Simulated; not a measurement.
# Si2Mo: a jump of Cr

All numbers below come from DFT PBE, scalar-relativistic, plane waves, PAW. Run with 420 eV cutoff, 4×4×3 k-mesh, shifted by half a step, Gaussian smearing of 0.10 eV, no spin polarisation.

In a supercell of 24 host sites, Cr trades places with a neighbouring Mo vacancy, moving 3.22 Å between the relaxed ends. Climbing-image nudged elastic band at fixed cell with images 0 (start) to 4 (end), the path measured over all atoms, converged to 0.05 eV/Å; the order of the saddle wasn't checked, and the small cell leaves errors of about a tenth of an eV.

Start:

```xyz
23
Lattice="0.0000 6.4337 0.0000 -6.4337 0.0000 0.0000 0.0000 0.0000 7.8730" Properties=species:S:1:pos:R:3 pbc="T T T"
Si   -3.2173    0.0545    2.6808
Si   -6.4332    0.0545    2.6808
Si   -4.8253    1.6084    6.5856
Si   -3.2173    3.1624    2.6808
Si   -1.6084    1.6084    6.5290
Si    0.0005    3.1624    2.6808
Si   -4.8253    4.8253    6.5457
Si   -1.6084    4.8253    6.5533
Si   -3.2173    0.0545    5.1922
Si   -6.4332    0.0545    5.1922
Si   -4.8253    1.6084    1.2874
Si   -3.2173    3.1624    5.1922
Si   -1.6084    1.6084    1.3440
Si    0.0005    3.1624    5.1922
Si   -4.8253    4.8253    1.3273
Si   -1.6084    4.8253    1.3197
Cr   -1.6084    1.6084    3.9365
Mo   -3.2171    3.2054    0.0000
Mo   -1.6084    4.8253    3.9365
Mo    0.0002    3.2054    0.0000
Mo   -4.8253    4.8253    3.9365
Mo   -3.2171    0.0114    0.0000
Mo    0.0002    0.0114    0.0000
```

Atom 17 jumps to (1.608, 1.608, 3.937) Å.

(1) Give the energy along the band and the structure at its top.

Answers

(1)
| image | path (Å) | E − E(0) (eV) | Cr x (Å) | Cr y (Å) | Cr z (Å) | force on Cr (eV/Å) |
| --- | --- | --- | --- | --- | --- | --- |
| 0 | 0.00 | 0.000 | -1.608 | 1.608 | 3.937 | 0.00 |
| 1 | 0.88 | 2.674 | -0.853 | 1.608 | 3.937 | 4.61 |
| 2 | 1.75 | 5.855 | 0.000 | 1.608 | 3.937 | 0.00 |
| 3 | 2.63 | 2.674 | 0.853 | 1.608 | 3.937 | 4.61 |
| 4 | 3.50 | 0.000 | 1.608 | 1.608 | 3.937 | 0.00 |

Barrier 5.86 eV. Image 2:
```xyz
23
Lattice="0.0000 6.4337 0.0000 -6.4337 0.0000 0.0000 0.0000 0.0000 7.8730" Properties=species:S:1:pos:R:3 pbc="T T T"
Si   -3.2168    0.1321    2.6835
Si   -6.4337   -0.2020    2.5042
Si   -4.9084    1.6084    6.5101
Si   -3.2168    3.0847    2.6835
Si   -1.5253    1.6084    6.5101
Si    0.0000    3.4188    2.5042
Si   -4.7248    4.8253    6.5748
Si   -1.7089    4.8253    6.5748
Si   -3.2168    0.1321    5.1895
Si   -6.4337   -0.2020    5.3689
Si   -4.9084    1.6084    1.3629
Si   -3.2168    3.0847    5.1895
Si   -1.5253    1.6084    1.3629
Si    0.0000    3.4188    5.3689
Si   -4.7248    4.8253    1.2982
Si   -1.7089    4.8253    1.2982
Cr    0.0000    1.6084    3.9365
Mo   -3.2168    3.1623    0.0000
Mo   -1.6238    4.8253    3.9365
Mo    0.0000    3.2563    0.0000
Mo   -4.8099    4.8253    3.9365
Mo   -3.2168    0.0546    0.0000
Mo    0.0000   -0.0395    0.0000
```

Cost: 1 run of about 31 core-minutes, on Arm Neoverse V1 (shared hosts).